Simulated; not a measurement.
I need a single point of Al2O3, space group C2/c. Use the DFT code, driven from Python. Use: r2SCAN, PAW, the default cutoff (500 eV here), 4×4×4 k-points, fixed occupations.

```
Al O
1.0
     4.43348   -2.86990    0.00000
     4.43348    2.86990    0.00000
    -2.18855    0.00000    4.65786
Al O
4 6
Direct
  0.07275 0.25798 0.58104
  0.92725 0.74202 0.41896
  0.25798 0.07275 0.08104
  0.74202 0.92725 0.91896
  0.18062 0.39269 0.35495
  0.04264 0.95736 0.25000
  0.60731 0.81938 0.14505
  0.81938 0.60731 0.64505
  0.95736 0.04264 0.75000
  0.39269 0.18062 0.85495
```

Script `al2o3.py`:
```python
from dataclasses import dataclass
from pathlib import Path

import dft as az
import numpy as np


@dataclass(frozen=True)
class Options:
    functional: str = "r2scan"
    k_density: float = 2.3
    filling: str = "Fixed"


cfg = Options()

vectors = np.array([
    [4.43347718, -2.86989632, 0.0],
    [4.43347718, 2.86989632, 0.0],
    [-2.18855244, 0.0, 4.65785657],
])
structure = (
    az.Lattice.of(vectors)
    .atom("Al", (0.072749, 0.257976, 0.581043))
    .atom("Al", (0.927251, 0.742024, 0.418957))
    .atom("Al", (0.257976, 0.072749, 0.081043))
    .atom("Al", (0.742024, 0.927251, 0.918957))
    .atom("O", (0.180622, 0.392686, 0.354953))
    .atom("O", (0.042642, 0.957358, 0.25))
    .atom("O", (0.607314, 0.819378, 0.145047))
    .atom("O", (0.819378, 0.607314, 0.645047))
    .atom("O", (0.957358, 0.042642, 0.75))
    .atom("O", (0.392686, 0.180622, 0.854953))
)

calc = (
    structure.calculation()
    .functional(cfg.functional)
    .pseudopotentials("paw")
    .kpoints(density=cfg.k_density)
    .occupations(cfg.filling)
    .compute(band_table=True, density=True, electron_localization_function=True, output_files={"volumetric_format": "npy"})
)
session = calc.session()
planned = session.plan(threads=1)
res = planned.execute()
data = res.report

for key in ("converged", "n_iterations", "n_electrons", "n_kpoints", "n_pw", "n_symmetry_ops", "free_energy_ev", "fermi_energy_ev"):
    print(f"{key:18s} {data[key]}")

used = data["setup"]
print("cutoffs (eV):", used["ecut_ev"], used["ecutrho_ev"], " FFT grid:", used["fft_dense"])
print("cell volume {:.3f} A^3, {} symmetry operations".format(used["cell_volume_ang3"], used["n_sym_ops"]))

edges = data.get("band_edges_ev")
if edges:
    print(f"band edges on the mesh: {edges[0]:.3f} and {edges[1]:.3f} eV, gap {edges[1] - edges[0]:.3f} eV")
else:
    print("no band edges reported (a metal, or a gap too narrow for this smearing); Fermi level", round(data["fermi_energy_ev"], 3), "eV")

folder = Path(res.write_results("elf"))
elf = np.load(folder / "elf.npy")
peak = np.unravel_index(elf.argmax(), elf.shape)
print(f"largest ELF {elf.max():.3f} at grid fractions", np.round(np.array(peak) / elf.shape, 3))
for level in (0.2, 0.5, 0.7, 0.8, 0.9):
    print(f"share of the cell with ELF over {level}: {np.mean(elf > level):.3f}")

print(calc.to_python())
```

```console
$ python al2o3.py
DeckWarning: basis.ecutwfc = 500 eV, auto-derived from the records' recommended cutoffs: set by Al (their level for a meta-GGA)
converged          True
n_iterations       7
n_electrons        48.0
n_kpoints          24
n_pw               3023
n_symmetry_ops     4
free_energy_ev     -5589.173075783397
fermi_energy_ev    3.162733776865197
cutoffs (eV): 500.0 2000.0  FFT grid: [40, 40, 40]
cell volume 118.530 A^3, 4 symmetry operations
band edges on the mesh: 3.163 and 8.413 eV, gap 5.251 eV
largest ELF 0.859 at grid fractions [0.775 0.725 0.75 ]
share of the cell with ELF over 0.2: 0.467
share of the cell with ELF over 0.5: 0.290
share of the cell with ELF over 0.7: 0.173
share of the cell with ELF over 0.8: 0.079
share of the cell with ELF over 0.9: 0.000
(
    az.Lattice.of(((4.43347718, -2.86989632, 0.0), (4.43347718, 2.86989632, 0.0), (-2.18855244, 0.0, 4.65785657)))
    .atom("Al", (0.072749, 0.257976, 0.581043))
    .atom("Al", (0.927251, 0.742024, 0.418957))
    .atom("Al", (0.257976, 0.072749, 0.081043))
    .atom("Al", (0.742024, 0.927251, 0.918957))
    .atom("O", (0.180622, 0.392686, 0.354953))
    .atom("O", (0.042642, 0.957358, 0.25))
    .atom("O", (0.607314, 0.819378, 0.145047))
    .atom("O", (0.819378, 0.607314, 0.645047))
    .atom("O", (0.957358, 0.042642, 0.75))
    .atom("O", (0.392686, 0.180622, 0.854953))
    .calculation()
    .kpoints(spacing=0.4347826086956522)
    .functional("r2scan")
    .pseudopotentials(kind="paw")
    .occupations(method="fixed")
    .density()
    .output_files(volumetric_format="npy")
    .electron_localization_function()
    .band_table(publish=True)
)
```
(Warnings from the package without file and line.)

What to keep in mind:
- Total energies depend on the potentials; only differences at equal settings carry meaning. A total without «per atom» is that of the cell as typed.
- Semilocal gaps usually lie well under measured ones.
- Under fixed occupations the level called the Fermi level is the highest filled one on the SCF mesh; off the mesh a filled band can lie a little above it.
- The zero of the levels is a convention of the potentials, so an absolute Fermi energy is no work function.
- Densities and potentials on the grid are those of the valence electrons, and inside the cores they hang on the potentials used.
- This cell is a computed structure, which may not be the phase found in nature.
- Gaps and levels are Kohn-Sham values on a finite set of k-points.
- Finished in 16 s on 1 thread of Arm Neoverse V1 (shared host), peak memory 0.64 GiB.

(Lines on the test bed's own set-up are left out of the output.)
